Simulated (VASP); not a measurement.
Wanted: the native input for a VASP 6.6.1 run.

| Quantity | Value |
| --- | --- |
| Task | single point |
| Functional | PBEsol |
| Potentials or basis | VASP PAW PBE potentials, release 64 (Mg, Ge_d) |
| Cutoff | 520 eV |
| k mesh | 10 × 10 × 10 |
| Occupations | gaussian, width 0.05 eV |
| Spin | no spin polarisation |
| Dipole correction | no |
| Further INCAR settings | ALGO = Fast; EDIFF = 1e-07; NBANDS = 16 |

The structure of Mg2Ge lies in POSCAR:

```
Mg2Ge
1.0
   -0.0562220700      3.1489142700      3.1699616700
    3.1568548800     -0.0636205500      3.1773601500
    3.0855169500      3.0849748200      0.0077173800
Mg Ge
2 1
Direct
    0.2543587331      0.2081969269      0.2682972719
    0.7149121982      0.7817701474      0.7553323926
    0.0307290687      0.0100329257     -0.0236296645
```

The cell isn't the ideal one: all atoms moved at random, cell strained at random.

One way to write it, as run:

INCAR

```
SYSTEM = Mg2Ge
PREC = Accurate ; ENCUT = 520
EDIFF = 1E-7 ; ISMEAR = 0
SIGMA = 0.05 ; LREAL = .False.
LASPH = .True. ; NELM = 100
ALGO = Fast ; ISIF = 2
LWAVE = .False. ; LCHARG = .False.
GGA = PS ; NBANDS = 16
```

KPOINTS

```
Automatic mesh
0
Gamma
  10 10 10
  0 0 0
```

Potentials or basis: VASP PAW PBE potentials, release 64 (Mg, Ge_d).

Command:

```bash
$ cat potpaw_PBE.64/Mg/POTCAR potpaw_PBE.64/Ge_d/POTCAR > POTCAR
$ mpirun -np 1 vasp_std > vasp.out
```

Results of the run:

| Item | Value |
| --- | --- |
| Pressure | 3.1 GPa |
| Largest force | 1.442 eV/Å |
| Band gap on the k mesh | none (metal or under the smearing width) |

Caveat: the PAW data sets were made with another functional, which shifts forces and pressure a little.

It took 7.5 min on 1 thread of Intel(R) Xeon(R) Platinum 8488C (Sapphire Rapids), with other jobs on the host, peak memory 0.62 GiB.
